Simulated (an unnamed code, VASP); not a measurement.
## Two plane-wave programs on NiO2

File INCAR:

```
PREC = Accurate ; ENCUT = 520
EDIFF = 1E-6 ; ISMEAR = 0
SIGMA = 0.1 ; LREAL = F
LASPH = T ; NELM = 100
ALGO = Normal ; ISIF = 2
LWAVE = F ; LCHARG = F
GGA = PE ; NBANDS = 18
```

The input KPOINTS:

```
Automatic mesh
0
Gamma
  6 6 4
```

POSCAR

```
NiO2
1.0
    2.5239916680     -1.4568578892      0.0000000000
    2.5239916680      1.4568578892      0.0000000000
   -1.6642172080      0.0000000000      4.6855005683
Ni O
1 2
Direct
    0.0000000000      0.0000000000      0.0000000000
    0.7380000000      0.7380000000      0.2310000000
    0.2620000000      0.2620000000      0.7690000000
```

Input for the unnamed code:

```yaml
crystal:
  lattice:
    - [2.523991668, -1.4568578892, 0.0]
    - [2.523991668, 1.4568578892, 0.0]
    - [-1.664217208, 0.0, 4.6855005683]
  atoms:
    - { symbol: Ni, position: [0.0, 0.0, 0.0] }
    - { symbol: O, position: [0.738, 0.738, 0.231] }
    - { symbol: O, position: [0.262, 0.262, 0.769] }
basis: {}
kpoints:
  mp_grid: { grid: [6, 6, 4] }
hamiltonian:
  xc: pbe
  pseudopotentials: { kind: nc }
scf:
  occupations: { method: gaussian, width: 0.1 }
  max_iter: 30
  convergence: { dr2_threshold: "1e-10 eV" }
output:
  forces: true
  stress: true
  eigenvalues: true
```

Alike in both runs: task single point; functional PBE; k mesh 6 × 6 × 4; occupations gaussian, width 0.1 eV; no spin polarisation.

|  | VASP | unnamed code |
| --- | --- | --- |
| version | VASP 6.6.1 | unnamed code |
| potentials or method | VASP PAW PBE potentials, release 64 (Ni, O) | scalar-relativistic, plane waves, norm-conserving potentials |
| plane-wave cutoff (eV) | 520 | 1400 |
| valence electrons in the cell | 22 | 30 |

```tsv
	VASP	unnamed code	unnamed code less VASP
gap on the k mesh at the Fermi level (eV)	0.76	0.70	-0.059
least direct gap on the mesh (eV)	1.00	0.94	-0.062
pressure (GPa)	-21.6	-22.1	-0.47
largest component of the traceless stress (GPa)	1.52	1.60	+0.076
rms of the force components (eV/Å)	1.168	1.203	+0.0352
```

Atom by atom the forces differ by 0.036 eV/Å (rms over components). The two sets of potentials don't hold the same shells in valence.

Caveats: the k mesh is coarse (spacing up to 0.42 Å⁻¹), so the values aren't converged; so large a pressure means that the cell lies far from this level's equilibrium, or that cutoff or potentials fall short (VASP); forces of over 1 eV/Å show positions far from the minimum, so gaps and moduli don't describe the material at rest. Spin polarisation is off, so any magnetic state and its effect on volume and gap are missing. A k mesh can miss the band edges.

Cost of the runs:

- unnamed code: 18 s of wall time on 1 thread (processor not recorded), started by `dft run input.yaml --threads 1 --pin off --max-ram 1331MiB --backend cpu --events-out ev --progress --plain --runs-dir out`.

Each time is that of a single run on a shared host, so it is rough. A time includes anything else that the run computed. The unnamed code was a development build.
